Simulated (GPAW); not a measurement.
CdF2: relaxation of cell and atoms with PBEsol

Crystal: CdF2.

```
CELL_PARAMETERS angstrom
0.00000 2.69400 2.69400
2.69400 0.00000 2.69400
2.69400 2.69400 0.00000
ATOMIC_POSITIONS crystal
Cd 0.00000 0.00000 0.00000
F 0.75000 0.75000 0.75000
F 0.25000 0.25000 0.25000
```

```yaml
Program: GPAW 26.7.0
Task: relaxation of cell and atoms
Functional: PBEsol
Potentials_or_basis: PAW data sets generated in the run's folder for this functional
Cutoff: 800 eV
Basis: pw
k_mesh: 9 × 9 × 9
Occupations: fermi-dirac, width 0.05 eV
Spin: no spin polarisation
Maxiter: 150
Optimizer: BFGS
Fmax: 0.02 eV/Å
Max_steps: 60
Convergence: density=1e-05 forces=0.0001
```

```yaml
Relaxed_volume: 12.78 Å³/atom
Relaxed_cell: a = 3.785 Å, b = 3.785 Å, c = 3.785 Å, α = 60.00°, β = 60.00°, γ = 60.00°
Space_group_after_relaxing_to_0.05_Å: Fm-3m (No. 225)
Energy_gained_by_relaxing: -0.9 meV/atom
Ionic_steps: 3
Pressure_after_relaxing: 0.1 GPa
Band_gap_on_the_k_mesh: 3.00 eV, indirect (least direct gap 3.40 eV)
```

The path:
| step | energy change (eV) | largest force (eV/Å) | pressure (GPa) | volume (Å³) |
| --- | --- | --- | --- | --- |
| 1 | 0.0000 | 0.0000 | -2.11 | 39.10 |
| 2 | -0.0001 | 0.0000 | -1.85 | 39.01 |
| 3 | 0.0026 | 0.0000 | 0.05 | 38.34 |

Final structure:
```yaml
crystal:
  lattice:
    - [0.00000, 2.67644, 2.67644]
    - [2.67644, 0.00000, 2.67644]
    - [2.67644, 2.67644, 0.00000]
  atoms:
    - { symbol: Cd, position: [0.00000, 0.00000, 0.00000] }
    - { symbol: F, position: [0.75000, 0.75000, 0.75000] }
    - { symbol: F, position: [0.25000, 0.25000, 0.25000] }
```

Levels at points of the mesh, in eV from the valence-band top:
| k point | band 11 | band 12 | band 13 | band 14 | band 15 | band 16 |
| --- | --- | --- | --- | --- | --- | --- |
| (0.00, 0.00, 0.00) | -0.41 | -0.41 | -0.41 | 3.00 | 12.56 | 12.56 |

It took 40 s on 1 thread of Intel(R) Xeon(R) 6975P-C (Granite Rapids), with other jobs on the host, peak memory 0.23 GiB.

Caveat: the real-space grid changes only in steps as the cell moves; an odd mesh through Γ misses points on the zone boundary, where band edges often lie.
